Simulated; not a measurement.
The system is MnBr2.

```
CELL_PARAMETERS angstrom
1.93725 1.11847 6.60320
-1.93725 1.11847 6.60320
0.00000 -2.23694 6.60320
ATOMIC_POSITIONS crystal
Br 0.25739 0.25739 0.25739
Br 0.74261 0.74261 0.74261
Mn 0.00000 0.00000 0.00000
```

The cell comes from a database or a generator and needn't be the stable form of this composition.

Base run:

* Program: an electronic-structure code
* Functional: r2SCAN
* Potentials or basis: built-in PAW
* Cutoff: 500 eV (not typed: the program's choice for these potentials)
* k mesh: 8 × 8 × 8
* Occupations: fermi-dirac, width 0.05 eV
* Spin: collinear spin, ferromagnetic start
* Starting moments: [0.0, 0.0, 4.0] μB
* Hubbard terms: Mn d U = 1 eV

Its results: band gap on the k mesh 3.13 eV, indirect (least direct gap 3.24 eV); pressure 0.3 GPa; net moment 5.00 μB per cell; site moments Br +0.08; Mn +4.55 μB; largest force 0.069 eV/Å.

Problem. After a change of settings the same cell gave: band gap on the k mesh 4.02 eV, indirect (least direct gap 4.06 eV); pressure 1.0 GPa; net moment 5.00 μB per cell; site moments Br +0.05; Mn +4.60 μB; largest force 0.170 eV/Å. Which change was it?
A. hubbard terms from Mn d U = 1 eV to Mn d U = 2 eV
B. hubbard terms from Mn d U = 1 eV to none; hubbard projectors from ortho-atomic (the default) to none
C. hubbard terms from Mn d U = 1 eV to Mn d U = 3 eV

Solution. C.

Caveats: the magnetic or orbital state may not be the lowest; the PAW data sets come from PBE, with cores solved anew for the run's functional, which leaves a small shift of forces and pressure.

Runs at the PBE level aren't shown here.

Wall times with 3 atoms in the input: r2SCAN+U band structure (7 runs), 32 to 39 s each; r2SCAN band structure, 42 s. They ran on 2 threads of Intel Xeon Platinum 8259CL (Skylake/Cascade Lake). Launch command: `dft run input.yaml --threads 2 --pin off --max-ram 5632MiB --backend cpu --events-out ev --progress --plain --runs-dir out`. The times give a sense of scale, and aren't a controlled comparison. The hosts were shared, so the times are rough. The program was a development build.
